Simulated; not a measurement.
**CdSe with Sn replacing Cd — gradients around a point defect**

Defect: Sn replacing Cd, neutral cell, 32 atoms; a supercell of CdSe (wurtzite type, P6_3mc) built from a structure deposited in the COD, with the ions relaxed around the defect (PBE).

Space group P3m1 (No. 156); a = 8.6000, c = 14.0400 Å, γ = 120.00°.

```csv
site,Wyckoff,site symmetry,x,y,z
Sn,1a,3m.,0.0000,0.0000,0.0206
Cd2,1a,3m.,0.0000,0.0000,0.4868
Cd3,3d,.m.,0.0070,0.5035,0.9985
Cd4,3d,.m.,0.9924,0.4962,0.5054
Cd9,3d,.m.,0.1730,0.8270,0.2579
Cd10,3d,.m.,0.1650,0.8350,0.7434
Cd15,1c,3m.,0.6667,0.3333,0.2466
Cd16,1c,3m.,0.6667,0.3333,0.7597
Se17,1a,3m.,0.0000,0.0000,0.2277
Se18,1a,3m.,0.0000,0.0000,0.6784
Se19,3d,.m.,0.0020,0.5010,0.1867
Se20,3d,.m.,0.9944,0.4972,0.6917
Se25,3d,.m.,0.1713,0.8287,0.4449
Se26,3d,.m.,0.1678,0.8322,0.9314
Se31,1c,3m.,0.6667,0.3333,0.4345
Se32,1c,3m.,0.6667,0.3333,0.9461
```

One atom of each set is listed.

Level of theory: DFT, PBE, plane waves and PAW, scalar-relativistic, 420 eV cutoff, Γ-centred 3×3×2 k-points, Fermi–Dirac smearing 0.01 eV.

V_zz is the principal component of the electric field gradient with the largest magnitude, and η = (V_xx − V_yy)/V_zz.

The last gradient column comes from a run on the pure host: its own cell of 4 atoms at the same lattice, PBE, 9×9×5 k-points, ions relaxed with PBE. Small differences can come from the two k-meshes.

Question: What gradients do the nuclei at and around the defect feel?

Answer: The run is not spin-polarised.

```
site  atoms alike  distance (Å)  V_zz (10²¹ V/m²)     η  V_zz (η) in the pure host
  Sn            1          0.00             -4.35  0.00            Cd 0.079 (0.00)
Se26            3          2.80             -1.47  0.51                0.29 (0.00)
Se17            1          2.91            -11.79  0.00                0.29 (0.00)
 Cd9            3          4.21             -2.46  0.52               0.079 (0.00)
 Cd3            3          4.31              1.53  0.40               0.079 (0.00)
Cd10            3          4.60              2.90  0.18               0.079 (0.00)
 Cd2            1          6.55              4.44  0.00               0.079 (0.00)
Se31            1          7.64              1.70  0.00                0.29 (0.00)
 Cd4            3          8.05              0.91  0.62               0.079 (0.00)
```

The nearest sites are listed, then the nearest (where missing) and the farthest of each element, and those where the tensor moves most: 9 of 16 sites, with |V_zz| up to 2.23 on the others.

Against the pure host, among the host's own atoms, the gradient tensor moves most on Se17 at 2.91 Å, by 12.08 along its most changed direction (V_zz from 0.29 to -11.79); on Cd4, the farthest listed (8.05 Å), it moves by 0.95. On Se26 and Cd4 the largest value lies along another axis than in the host, so the two V_zz can't be compared directly. On Se17 the defect's part outweighs the host's, and V_zz turns sign along the same axis.

The impurity has 4 Se at 2.80–2.91 Å. Its isomer shift, from the density at the nucleus and a line fitted to measured compounds (rms miss 0.12 mm/s), is 3.80 mm/s against SnO₂, with ΔE_Q = 0.36 mm/s.

The defect repeats with the cell of 32 atoms, so it feels its images. Cd3, Se31 and Cd4 lie about as near to a second image as to the first, so V_zz and η there (zeros too) aren't those beside a lone defect. The relaxation keeps the site symmetry 3m of the start, so the impurity can move only along its axis; a start off the site could end lower. The gap on the mesh is only 0.18 eV, so the electronic state itself may be unsound. Without spin–orbit coupling (the program notes it for Cd and Sn) the gradients can shift by some per cent, and by up to a factor of two as the program warns. With a gap of 0.2 eV on this mesh, small gradients can still move by 0.1 × 10²¹ V/m² or more as the k-mesh gets denser.

Time and hardware: of two timed runs behind this (inputs of 4 to 32 atoms), the shorter needed 80 s of wall time and the longer 11 min, on 1 to 4 threads of Arm Neoverse N1 or Arm Neoverse V2. Launch command of the longer: `dft run input.yaml --threads 4 --pin off --max-ram 8192MiB --backend cpu --events-out ev --progress --plain --runs-dir out`. The machines were shared with other jobs. The program was a development build.
